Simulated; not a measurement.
Coordination and ¹⁴N quadrupole coupling in In3GaN4

Cell: a Materials Project structure (computed, not necessarily an observed phase).

```cif
data_In3GaN4
_symmetry_space_group_name_H-M 'P6_3mc'
_symmetry_Int_Tables_number 186
_cell_length_a 6.9715
_cell_length_b 6.9715
_cell_length_c 5.6681
_cell_angle_alpha 90.000
_cell_angle_beta 90.000
_cell_angle_gamma 120.000
loop_
_atom_site_label
_atom_site_type_symbol
_atom_site_symmetry_multiplicity
_atom_site_Wyckoff_symbol
_atom_site_fract_x
_atom_site_fract_y
_atom_site_fract_z
In In 6 c 0.1696 0.8304 0.4991
Ga Ga 2 b 0.6667 0.3333 0.4994
N9 N 6 c 0.1770 0.8230 0.8858
N12 N 2 b 0.6667 0.3333 0.8461
```

One atom of each set is listed.

Level of theory: DFT, PBE, plane waves and PAW (field gradients read without the response of the frozen cores, which leaves them typically 4 to 6 % off), scalar-relativistic, 550 eV cutoff, Γ-centred 6×6×6 k-points, Fermi–Dirac smearing 0.05 eV.

Q(¹⁴N) = 20.44 mb.

(1) Rank these N sites by |C_Q|, smallest first.
A. N12: 1 Ga at 1.97 Å, 3 In at 2.16 Å
B. N9: 1 Ga at 2.00 Å, 3 In at 2.19 Å

Results:

(1) B (0.393 MHz, η = 0.43), A (0.457 MHz, η = 0.00).

An axis of threefold or higher order runs through N12, so V_zz lies along it and η is zero.

With no gap above 0.1 eV, as in a metal, the gradients can converge slowly in k. Without spin–orbit coupling (the program notes it for In) the gradients can shift by some per cent, and by up to a factor of two, as the program warns. Semilocal functionals make gaps too small and can close them, so the real compound need not be a metal.

Time and hardware: the run behind this (16 atoms in its input) needed 29 s of wall time on one thread of AMD EPYC 9R45 (Zen 5), with a peak memory of 0.96 GiB. The command was `dft run input.yaml --threads 1 --pin off --max-ram 3072MiB --backend cpu --events-out ev --progress --plain --runs-dir out`. The host was shared, and the program was a development build.
